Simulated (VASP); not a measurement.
Write the native input for VASP 6.6.1 that does the following.

```yaml
Task: single point
Functional: PBEsol
Potentials_or_basis: VASP PAW PBE potentials, release 64 (Si, O_h)
Cutoff: 900 eV
k_mesh: 6 × 6 × 4
Occupations: gaussian, width 0.02 eV
Spin: no spin polarisation
Further_INCAR_settings: ALGO = Normal; EDIFF = 1e-07
```

The structure of SiO2 lies in POSCAR:

```
SiO2
1.0
    4.9447900000      0.0000000000      0.0000000000
   -2.4724000000      4.2823200000      0.0000000000
    0.0000000000      0.0000000000      5.4395100000
Si O
3 6
Direct
    0.5307500000      0.0000000000      0.3333300000
    1.0000000000      0.5307500000      0.6666700000
    0.4692500000      0.4692500000      0.0000000000
    0.4125600000      0.1439300000      0.1177900000
    0.8560700000      0.2686300000      0.4511300000
    0.7313700000      0.5874400000      0.7844600000
    0.1439300000      0.4125600000      0.8822100000
    0.2686300000      0.8560700000      0.5488700000
    0.5874400000      0.7313700000      0.2155400000
```

These files were run (other wordings do the same):

INCAR

```
SYSTEM = SiO2
  PREC = Accurate
  ENCUT = 900
  EDIFF = 1E-7
  ISMEAR = 0
  SIGMA = 0.02
  LREAL = .False.
  LASPH = .True.
  NELM = 100
  ALGO = Normal
  ISIF = 2
  LWAVE = .False.
  LCHARG = .True.
  GGA = PS
  LELF = .True.
  LVHAR = .True.
```

KPOINTS

```
Automatic mesh
0
Gamma
  6 6 4
  0 0 0
```

Potentials or basis: VASP PAW PBE potentials, release 64 (Si, O_h).

Launch:

```sh
$ cat potpaw_PBE.64/Si/POTCAR potpaw_PBE.64/O_h/POTCAR > POTCAR
$ mpirun -np 1 vasp_std > vasp.out
```

Results of the run:

```
Pressure               : -0.4 GPa
Largest force          : 0.019 eV/Å
Band gap on the k mesh : 5.73 eV, indirect (least direct gap 6.04 eV)
```

Caveat: the cutoff is under 1.25 times the usual one of these potentials, so pressure, stress and relaxed cells hold a basis-set (Pulay) error; the PAW data sets were made with another functional, which shifts forces and pressure a little; the cell was measured hot, at 923 K.

Run time: 3.9 min on 1 thread of AMD EPYC 9R14 (Zen 4), on a shared host, peak memory 0.46 GiB.
